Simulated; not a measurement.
Pb, 2 atoms in the cell. Symmetry: Fd-3m, No. 227, cubic system. The conventional cell has a = 6.878 Å, b = 6.878 Å, c = 6.878 Å, α = 90.00°, β = 90.00°, γ = 90.00°. Pb (site symmetry -43m) is surrounded by 4 Pb at 2.98 Å. This isn't the form of Pb at room conditions, which is fcc.

| Property | Result |
| --- | --- |
| Program | unnamed code |
| Task | band structure |
| Functional | r2SCAN |
| Potentials or basis | all-electron LAPW, scalar-relativistic |
| Cutoff | 231 eV (chosen from the basis error) |
| Basis error allowed | 0.001 eV/atom |
| k mesh | 7 × 7 × 7 |
| Occupations | fermi-dirac, width 0.05 eV |
| Spin | no spin polarisation |

Potentials or basis: all-electron LAPW, scalar-relativistic.

Command:

```console
$ dft run input.yaml --threads 1 --pin off --max-ram 3072MiB --backend cpu --events-out ev --progress --plain --runs-dir out
```

Hardware: 1 thread of Arm Neoverse V1, on a shared host.

Q: Estimate the wall time of this run.

A: Wall time 30 s on 1 thread of Arm Neoverse V1, with other jobs on the host, peak memory 0.4 GiB. Counts: scf iterations 8, plane waves 645, k points 20, bands 44.
